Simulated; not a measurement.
# Ti₆Ge₅ under strain: Field gradients at the nuclei

The cell is a measured structure from the Crystallography Open Database (COD), relaxed with PBE at fixed cell and then changed (z compressed by 1 %, ions relaxed).

```cif
data_structure
_symmetry_space_group_name_H-M 'P 1'
_symmetry_Int_Tables_number 1
_cell_length_a 9.6982
_cell_length_b 9.6982
_cell_length_c 9.6982
_cell_angle_alpha 131.581
_cell_angle_beta 58.601
_cell_angle_gamma 149.017
_cell_volume 348.51
loop_
_atom_site_label
_atom_site_type_symbol
_atom_site_fract_x
_atom_site_fract_y
_atom_site_fract_z
_atom_site_occupancy
Ti1 Ti 0.14163 0.11292 0.25455 1
Ti2 Ti 0.85837 0.88708 0.74545 1
Ti3 Ti 0.64163 0.38708 0.02870 1
Ti4 Ti 0.35837 0.61292 0.97130 1
Ti5 Ti 0.43677 0.24198 0.67875 1
Ti6 Ti 0.56323 0.75802 0.32125 1
Ti7 Ti 0.93677 0.25802 0.19480 1
Ti8 Ti 0.06323 0.74198 0.80520 1
Ti9 Ti 0.05860 0.75000 0.30860 1
Ti10 Ti 0.44140 0.75000 0.69140 1
Ti11 Ti 0.94140 0.25000 0.69140 1
Ti12 Ti 0.55860 0.25000 0.30860 1
Ge13 Ge 0.28898 0.29930 0.58828 1
Ge14 Ge 0.71102 0.70070 0.41172 1
Ge15 Ge 0.78898 0.20070 0.98968 1
Ge16 Ge 0.21102 0.79930 0.01032 1
Ge17 Ge 0.06762 0.40223 0.46985 1
Ge18 Ge 0.93238 0.59777 0.53015 1
Ge19 Ge 0.56762 0.09777 0.66539 1
Ge20 Ge 0.43238 0.90223 0.33461 1
Ge21 Ge 0.75000 0.75000 0.00000 1
Ge22 Ge 0.25000 0.25000 0.00000 1
```

Atom numbers follow the list; atoms alike are taken as one site, whose name carries the number of the first.

Level of theory: DFT, PBE, plane waves and PAW, scalar-relativistic, 420 eV cutoff, Γ-centred 8×8×8 k-points, Fermi–Dirac smearing 0.05 eV.

Conventions: |V_zz| ≥ |V_yy| ≥ |V_xx|, η = (V_xx − V_yy)/V_zz, C_Q = eQV_zz/h.

⁴⁷Ti: I = 5/2, Q = 302.0 mb; Ge-73: I = 9/2, Q = -196.0 mb. Q values from Pyykkö, Mol. Phys. 116, 1328 (2018).

**Question.** What field gradients does the calculation give at each kind of site?

**Answer.** 

| site | atoms (order as listed) | first shell | V_xx, V_yy, V_zz (10²¹ V/m²) | η | C_Q (MHz) |
| --- | --- | --- | --- | --- | --- |
| Ti1 | 1, 2, 3, 4 | 7 Ge at 2.62–2.93 Å; also 7 Ti at 3.13–3.23 Å | -0.83, -1.39, 2.22 | 0.25 | 16.2 |
| Ti5 | 5, 6, 7, 8 | 7 Ge at 2.49–2.83 Å; also 2 Ti at 3.13 Å | 0.58, 1.67, -2.25 | 0.48 | -16.5 |
| Ti9 | 9, 10, 11, 12 | 6 Ge at 2.58–2.73 Å, 2 Ti at 2.59 Å | 0.074, 2.75, -2.82 | 0.95 | -20.6 |
| Ge13 | 13, 14, 15, 16 | 9 Ti at 2.54–2.93 Å, 2 Ge at 3.01 Å | 2.56, 8.60, -11.16 | 0.54 | 52.9 |
| Ge17 | 17, 18, 19, 20 | 7 Ti at 2.49–2.83 Å, 3 Ge at 2.77–3.02 Å; also 2 Ge at 3.46 Å | 5.04, 5.89, -10.92 | 0.08 | 51.8 |
| Ge21 | 21, 22 | 2 Ge at 2.59 Å, 8 Ti at 2.65–2.87 Å | 0.48, 9.37, -9.85 | 0.90 | 46.7 |

At Ge17 V_zz points along its shortest bond, to Ti (within 11°).

The run finds no gap above 0.1 eV (a metal, or nearly one), so the gradients can move by 10 % or more with the k-mesh. Where η is near 1 the sign of V_zz means little.

The relaxation (2 steps) took 4.9 min of wall time (20 min of CPU time) and 4.8 GiB at its peak, on 4 threads of Arm Neoverse V1 (aarch64; 8 cores open to the job, memory cap 8.0 GiB, no GPU), a shared host with a load of 0.7 a core.
